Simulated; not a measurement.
Wanted: an ASE script for a run.

```
Task                : atomic charges
Functional          : PBEsol
Potentials or basis : NC or PseudoDojo by element
Cutoff              : 1333 eV
Density cutoff      : 5333 eV
k mesh              : 9 × 9 × 9
Occupations         : fermi-dirac, width 0.05 eV
Spin                : collinear spin, ferromagnetic start
Starting moments    : [0.0, 1.0] μB
Fixed moment        : 1 μB
Hubbard terms       : Ni d U = 3 eV
Driver              : chain
Hubbard projectors  : ortho-atomic (the default)
Double counting     : fll (the default)
```

The structure of ZnNi lies in POSCAR:

```
ZnNi
1.0
    2.9083000000      0.0000000000      0.0000000000
    0.0000000000      2.9083000000      0.0000000000
    0.0000000000      0.0000000000      2.9083000000
Zn Ni
1 1
Direct
    0.5000000000      0.5000000000      0.5000000000
    0.0000000000      0.0000000000      0.0000000000
```

The input as run:

run.py

```python
import json

import ase.io
import numpy as np

import dft as az

atoms = ase.io.read("POSCAR", format="vasp")
atoms.set_initial_magnetic_moments([0.0, 1.0])

calculation = (
    az.Crystal.from_ase(atoms)
    .calculation()
    .kpoints(9, 9, 9)
    .functional("pbesol")
    .pseudopotentials(kind="nc")
    .hubbard("Ni", "d", u_eff=3.0)
    .spin("collinear", total=1.0, lock="hard")
    .occupations(method="fermi_dirac", width=0.05)
    .populations(orbitals="intrinsic")
    .forces()
    .stress()
    .band_table(publish=True)
)
outcome = calculation.run(threads=2, events_out="events.jsonl")

report = outcome.report
for line in open("events.jsonl"):
    event = json.loads(line)
    if event["event"] == "scf_iter":
        d = event["data"]
        print(f"SCF {d['iter']:3d}  HF = {d['harris_foulkes_ev']:.6f} eV  dr2 = {d['dr2_ev']:.2e} eV")
    elif event["event"] in ("relax_step", "md_step"):
        d = event["data"]
        print(f"{event['event']} {d['step']:3d}  E = {d['lagrangian_ev']:.6f} eV")
np.set_printoptions(precision=5, suppress=True, linewidth=110)
print("converged:", report["converged"], "after", report["n_iterations"], "iterations")
print(f"free energy {report['free_energy_ev']:.6f} eV, Fermi level {report['fermi_energy_ev']:.4f} eV")
for key in ("band_edges_ev", "magnetization_mub", "site_moments_mub", "site_moments_nc_mub", "forces_ev_ang",
                "stress_gpa"):
    if report.get(key) is not None:
        print(key, np.array(report[key]), sep="\n")
```

Potentials or basis: NC or PseudoDojo by element.

The run is started by

```bash
$ python run.py
```

It gave:

```json
{"Pressure": "-6.4 GPa", "Net moment": "1.00 μB per cell", "Absolute moment": "1.00 μB per cell", "Site moments": "Zn +0.07; Ni +0.81 μB"}
```

Caveat: the magnetic or orbital state may not be the lowest; the total moment is fixed, so each spin has its own Fermi level; the U is typed as a test and isn't derived for this compound; the thresholds are loose for stress.

Run time: 8.4 s on 2 threads of Arm Neoverse V1, on a shared host, peak memory 0.58 GiB.
